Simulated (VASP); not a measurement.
Crystal: Mg3Mn.

```
Mn Mg
1.0
     3.09514    0.00000    0.00000
     0.00000    4.90047    0.00000
     0.00000    0.00000    5.30145
Mn Mg
1 3
Direct
  0.00000 0.00000 0.16772
  0.00000 0.50000 0.84228
  0.50000 0.50000 0.32385
  0.50000 0.00000 0.66615
```

The cell comes from a database or a generator and needn't be the stable form of this composition.

- Program: VASP 6.6.1
- Task: single point
- Functional: PBE
- Potentials or basis: VASP PAW PBE potentials, release 64 (Mn_pv, Mg)
- Cutoff: 520 eV
- k mesh: 9 × 6 × 5
- Occupations: fermi-dirac, width 0.05 eV
- Spin: collinear spin, ferromagnetic start
- Starting moments: [4.0, 0.0, 0.0, 0.0] μB

On this cell: pressure -0.2 GPa; largest force 0.053 eV/Å; net moment 3.73 μB per cell; site moments Mn +3.71; Mg -0.00, -0.03 μB; band gap on the k mesh none (metal or under the smearing width).

The same run follows on a disturbed copy (atoms moved at random, drawn with an rms of 0.05 Å):

```
Mn Mg
1.0
     3.09514    0.00000    0.00000
     0.00000    4.90047    0.00000
     0.00000    0.00000    5.30145
Mn Mg
1 3
Cartesian
  0.0439 0.0545 0.8936
  0.0161 2.4409 4.4446
  1.5191 2.4226 1.7188
  1.5178 -0.0350 3.5310
```

**Question.** What changes?

**Answer.** The energy (extrapolated to zero smearing) moves by +5.1 meV/atom; pressure -0.1 GPa; largest force 0.294 eV/Å; net moment 3.73 μB per cell; site moments Mn +3.71; Mg -0.00, -0.03 μB; band gap on the k mesh none (metal or under the smearing width).

Forces on the atoms (eV/Å):
```
Mn  -0.155 -0.249 -0.005
Mg  -0.102 -0.014  0.117
Mg   0.132  0.152 -0.111
Mg   0.124  0.111 -0.002
```

Stress tensor (GPa, compression positive):
```
-0.28  0.07  0.18
 0.07 -0.02 -0.06
 0.18 -0.06 -0.11
```

Time and hardware: of two timed runs behind this (PBE single point; inputs of 4 atoms), the shorter took 1.9 min of wall time and the longer 3.9 min, on one MPI rank of AMD EPYC 9R45 (Zen 5). Launch command: `mpirun -np 1 vasp_std > vasp.out`. The hosts were shared with other jobs, which can slow a run.
